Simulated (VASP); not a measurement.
Runs of VASP 6.6.1 on YSb. The structure is cubic, space group Fm-3m (No. 225). Conventional cell: a = 6.118 Å, b = 6.118 Å, c = 6.118 Å, α = 90.00°, β = 90.00°, γ = 90.00°. Y (site symmetry m-3m) has 6 Sb at 3.06 Å as nearest neighbours. Around Sb (site symmetry m-3m) lie 6 Y at 3.06 Å. 

```csv
task,level,potentials or basis,spin,cell,cutoff (eV),k mesh for the DOS,occupations for the DOS,pressure (GPa)
band structure,r2SCAN,"VASP PAW PBE potentials, release 64 (Y_sv, Sb)",off,as given,520,-,-,(a)
band structure,LDA,"VASP PAW LDA potentials, release 64 (Y_sv, Sb)",off,as given,520,-,-,-1.8
band structure,PBE,"VASP PAW PBE potentials, release 64 (Y_sv, Sb)","SOC, no magnetisation",as given,520,-,-,2.7
relaxation of cell and atoms,PBEsol,"VASP PAW PBE potentials, release 64 (Y_sv, Sb)",off,relaxed,600,-,-,0.0
band structure,PBE,"VASP PAW PBE potentials, release 64 (Y_sv, Sb)",off,as given,520,-,-,2.7
```

Alike in all rows: k mesh 10 × 10 × 10; smearing methfessel-paxton 0.1 eV.

Estimate the missing entries.

(a) 3.2.

Caveats: the PAW data sets were made with another functional, which shifts forces and pressure a little (some runs); the relaxation stopped at its first step, so nothing moved (some runs).

Wall time of the runs with 2 atoms in the input: PBEsol cell relaxation, 10 s; LDA band structure, 28 s; PBE band structure, 30 s; r2SCAN band structure, 97 s; PBE band structure with spin-orbit coupling, 2.3 min. They ran on 4 MPI ranks of AMD EPYC 9R45 (Zen 5). The times give a sense of scale, and aren't a controlled comparison. The hosts were shared, so the times are rough.
